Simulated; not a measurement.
K₃NaSe₂O₈: which input changes reach the field gradients?

Cell: an entry of the Crystallography Open Database (COD), atoms as given.

Space group P-3m1 (No. 164); a = 5.9060, c = 7.5520 Å, γ = 120.00°.

| site | Wyckoff | site symmetry | x | y | z |
| --- | --- | --- | --- | --- | --- |
| K1 | 2d | 3m. | 0.3333 | 0.6667 | 0.8240 |
| K3 | 1b | -3m. | 0.0000 | 0.0000 | 0.5000 |
| Na | 1a | -3m. | 0.0000 | 0.0000 | 0.0000 |
| Se | 2d | 3m. | 0.3333 | 0.6667 | 0.2724 |
| O7 | 2d | 3m. | 0.3333 | 0.6667 | 0.4852 |
| O9 | 6i | .m. | 0.1842 | 0.3685 | 0.1965 |

One atom of each set is listed.

Reference run. Level of theory: DFT, PBE, plane waves and PAW, scalar-relativistic, 420 eV cutoff, Γ-centred 5×5×3 k-points, Fermi–Dirac smearing 0.02 eV.

It gives V_zz (10²¹ V/m²) O7 16.02 (η 0.00), Se -2.46 (η 0.00), K3 -1.27 (η 0.00), among others. Each of these runs changes the input as listed (caps on SCF iterations aside):

A. scf.mixing: not typed → {algorithm: anderson, beta: 0.005, ndim: 1}
B. basis.ecutwfc: not typed → 500 eV; scf.occupations.method: fermi_dirac → gaussian; scf.occupations.width: 0.02 → 0.005; scf.lower_state_search: not typed → off

Problem. How does each run end, and how far do the gradients move?

Solution. 

| run | O7 V_zz (η) | Se V_zz (η) | K3 V_zz (η) | largest change of a gradient tensor, all atoms | note |
| --- | --- | --- | --- | --- | --- |
| A | 16.02 (0.00) | -2.46 (0.00) | -1.27 (0.00) | 0.00 | converged; mixing stalled and the program minimised the free energy directly |
| B | 16.05 (0.00) | -2.46 (0.00) | -1.27 (0.00) | 0.03 | converged |

Run B moves them most, on O7 (V_zz from 16.02 to 16.05). Run A holds mixing far too weak, which doesn't reach the result here.

In run B the shift comes from basis.ecutwfc: the other keys steer the path to self-consistency or leave the density as it is (the gap is far wider than the smearing).

On the reference run: The calculated pressure of 6 GPa (PBE) comes largely from the unrelaxed atoms: it is 1.2 GPa once they are relaxed in the same cell. The largest force is 1.8 eV/Å, so the atoms aren't at the calculated equilibrium and relaxing them would move these values.

Run times: 4 timed runs behind this (inputs of 14 atoms) took 17 to 82 s of wall time each, on one thread of Arm Neoverse V2. Launch command: `dft run input.yaml --threads 1 --pin off --max-ram 2560MiB --backend cpu --events-out ev --progress --plain --runs-dir out`. The hosts were shared with other jobs. The program was a development build.
